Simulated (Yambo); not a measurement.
A run of Yambo 5.3.0:

File bse2.in:

```
optics
bse
bss
rim_cut
em1s
RandQpts= 1000000
RandGvec= 50 RL
Chimod= "HARTREE"
% BndsRnXs
 1 | 34 |
%
NGsBlkXs= 5 Ry
% LongDrXs
 1 | 0 | 0 |
%
BSKmod= "SEX"
BSEmod= "retarded"
BSSmod= "d"
% BSEQptR
 1 | 1 |
%
% BSEBands
 8 | 11 |
%
BSENGexx= 20 Ry
BSENGBlk= 5 Ry
% BEnRange
 0 | 20 | eV
%
% BDmRange
 0.1 | 0.1 | eV
%
BEnSteps= 200
% BLongDir
 1 | 0 | 0 |
%
BSEprop= "abs"
WRbsWF
% KfnQP_E
 1.19 | 1.0 | 1.0 |
%
```

scf.in

```
&CONTROL
  calculation = 'scf'
  prefix = 'pwscf'
  outdir = './tmp'
  pseudo_dir = './pseudo'
/
&SYSTEM
  ibrav = 0
  nat = 2
  ntyp = 2
  ecutwfc = 84
  nbnd = 15
  occupations = 'smearing'
  smearing = 'fd'
  degauss = 0.00367493
  force_symmorphic = .true.
/
&ELECTRONS
  conv_thr = 4d-10
  electron_maxstep = 120
  mixing_beta = 0.5
/
ATOMIC_SPECIES
As    74.9216 As.upf
Al    26.9815 Al.upf
CELL_PARAMETERS angstrom
   0.0000000000    2.8304000000    2.8304000000
   2.8304000000    0.0000000000    2.8304000000
   2.8304000000    2.8304000000    0.0000000000
ATOMIC_POSITIONS crystal
As     0.7500000000    0.7500000000    0.7500000000
Al     0.0000000000    0.0000000000    0.0000000000
K_POINTS automatic
8 8 8 0 0 0
```

File nscf.in:

```
&CONTROL
  calculation = 'nscf'
  prefix = 'pwscf'
  outdir = './tmp'
  pseudo_dir = './pseudo'
/
&SYSTEM
  ibrav = 0
  nat = 2
  ntyp = 2
  ecutwfc = 84
  nbnd = 129
  occupations = 'fixed'
  force_symmorphic = .true.
/
&ELECTRONS
  conv_thr = 1d-08
  diago_full_acc = .true.
  diago_thr_init = 1d-06
/
ATOMIC_SPECIES
As    74.9216 As.upf
Al    26.9815 Al.upf
CELL_PARAMETERS angstrom
   0.0000000000    2.8304000000    2.8304000000
   2.8304000000    0.0000000000    2.8304000000
   2.8304000000    2.8304000000    0.0000000000
ATOMIC_POSITIONS crystal
As     0.7500000000    0.7500000000    0.7500000000
Al     0.0000000000    0.0000000000    0.0000000000
K_POINTS automatic
6 6 6 0 0 0
```

Potentials or basis: PseudoDojo 0.4.1 SR PBE standard.

Command:

```sh
$ OMP_NUM_THREADS=1 pw.x -in scf.in > scf.out
$ OMP_NUM_THREADS=1 pw.x -in nscf.in > nscf.out
$ cd tmp/pwscf.save; p2y; mv SAVE ../..; cd ../..
$ OMP_NUM_THREADS=1 yambo
$ mkdir -p bse2; ln -s $PWD/g0w00/ndb.RIM bse2/
$ OMP_NUM_THREADS=1 yambo -F bse2.in -J bse2 -C bse2_out
$ OMP_NUM_THREADS=1 ypp -J bse2 -C bse2_out -e s -b 1
```

Hardware: 1 thread of Arm Neoverse V2 (shared host).

Problem. Estimate the wall time of this run.

Solution. Wall time 3.7 min on 1 thread of Arm Neoverse V2, on a shared host.
